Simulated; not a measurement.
**AgAu: response to biaxial strain in the a-b plane**

The task here is to estimate one member of a computed series from the others.

Program: an electronic-structure code. Level of theory: DFT PBEsol, scalar-relativistic, plane waves, PAW. These are calculated values, not measurements.

**The system as given**

Symmetry: P-6m2, No. 187, hexagonal system. Conventional cell: a = 2.935 Å, b = 2.935 Å, c = 4.697 Å, α = 90.00°, β = 90.00°, γ = 120.00°. Ag (site symmetry -6m2) is surrounded by 6 Au at 2.90 Å and 6 Ag at 2.94 Å. Au (site symmetry -6m2) is surrounded by 6 Ag at 2.90 Å and 6 Au at 2.94 Å.

Structure file:

```
Ag Au
1.0
     2.93517    0.00000    0.00000
    -1.46758    2.54193    0.00000
     0.00000    0.00000    4.69691
Ag Au
1 1
Direct
  0.00000 0.00000 0.50000
  0.66667 0.33333 0.00000
```

The structure comes from the Materials Project (structure only).

The first run:

(A quick probe on a coarse mesh, which set the mesh and smearing, is not shown.)

The input, input.yaml:

```yaml
crystal:
  lattice:
    - [2.9351665953, 0.0, 0.0]
    - [-1.4675832977, 2.5419288359, 0.0]
    - [0.0, 0.0, 4.69690505]
  atoms:
    - { symbol: Ag, position: [0.0, 0.0, 0.5] }
    - { symbol: Au, position: [0.66666667, 0.33333333, 0.0] }
basis:
  ecutwfc: 420
kpoints:
  mp_grid: { grid: [18, 18, 10] }
hamiltonian:
  xc: pbesol
scf:
  occupations: { method: gaussian, width: 0.1 }
output:
  forces: true
  stress: true
  eigenvalues: true
relax:
  adjacent_minimum: "off"
  f_tol: 0.005
  max_steps: 80
  cell: { stress_tol: 0.05 }
```

Steps of the session up to this table: Relaxing cell and atoms; Reference cell for the strains; The cell strained by -1.5 %; At +1.5 %; The cell strained by -3.0 %; The cell strained by +3.0 %; At -4.5 %; At +4.5 %.

One table of the session follows, with a row left open; its other results are not shown here.

Lengths are those of the vectors of the cell that was run; stresses in GPa:

```
strain (%)  ΔE (meV/atom)  a (Å)  b (Å)  c (Å)
      -4.5           54.6  2.741  2.741  4.959
      -3.0           23.4  2.784  2.784  4.881
      -1.5            5.9  2.827  2.827  4.794
      +0.0            0.0  2.870  2.870  4.718
      +1.5            4.6  2.913  2.913  4.650
      +3.0              ?      ?      ?      ?
      +4.5           38.3  2.999  2.999  4.529
```

Q: Estimate the row for strain (%) = +3.0 from the others.

Worked estimate for «ΔE (meV/atom)». A straight line through the neighbours (1.5, 4.6) and (4.5, 38.3) gives 4.6 + (38.3 − 4.6) × (3.0 − 1.5) / (4.5 − 1.5) = 21.4; a parabola fitted to 3 rows on both sides gives 17.4.

**Answer.** ΔE (meV/atom): 17.6; a (Å): 2.956; b (Å): 2.956; c (Å): 4.586. In «ΔE (meV/atom)» the line misses by +3.8 and the parabola by -0.2.

ΔE is over the unstrained cell. Stress in GPa, positive in compression, on the Cartesian axes of the input. 

Wall times with 2 atoms in the input: PBEsol single point (2 runs), 2.5 to 12 s each; PBEsol cell relaxation (7 runs), 27 s to 1.9 min each. They ran on one thread (processor not recorded). The times give a sense of scale, and aren't a controlled comparison. The program was a development build.
